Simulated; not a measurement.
Set up this calculation, as the native input.

```
Task                : single point
Functional          : r2SCAN
Dispersion          : rVV10
Potentials or basis : built-in PAW
Cutoff              : 500 eV (not typed: the program's choice for these potentials)
k mesh              : 7 × 7 × 7
Occupations         : gaussian, width 0.01 eV
Spin                : no spin polarisation
```

The system is AlP.

```
P Al
1.0
     0.00000    2.72550    2.72550
     2.72550    0.00000    2.72550
     2.72550    2.72550    0.00000
P Al
1 1
Direct
  0.70140 0.77632 0.77644
  0.99037 0.00362 0.99445
```

The cell isn't the ideal one: atoms moved at random, drawn with an rms of 0.15 Å.

The input as run:

input.yaml

```yaml
crystal:
  lattice:
    - [0.0, 2.7255, 2.7255]
    - [2.7255, 0.0, 2.7255]
    - [2.7255, 2.7255, 0.0]
  atoms:
    - { symbol: P, position: [0.701398, 0.776319, 0.776444] }
    - { symbol: Al, position: [-0.009626, 0.003621, -0.005551] }
hamiltonian:
  xc: r2scan
  pseudopotentials: { kind: paw, core: large }
  dispersion: rvv10
kpoints:
  mp_grid: { grid: [7, 7, 7] }
scf:
  occupations: { method: gaussian, width: 0.01 }
output:
  forces: true
  stress: true
  eigenvalues: true
```

Potentials or basis: built-in PAW.

The run is started by

```sh
$ dft run input.yaml --threads 1 --pin off --max-ram 2560MiB --backend cpu --events-out ev --progress --plain --runs-dir out
```

Results of the run:

The pressure is 1.9 GPa. The largest force is 1.745 eV/Å and the band gap on the k mesh is 1.51 eV, indirect (least direct gap 3.59 eV).

Caveat: odd divisions of the mesh miss points on the zone boundary, where band edges often lie, so the gap on the mesh can be too wide; the PAW data sets come from PBE, with cores solved anew for the run's functional, which leaves a small shift of forces and pressure.

Run time: 25 s on 1 thread of Arm Neoverse V1, on a shared host, peak memory 0.54 GiB.
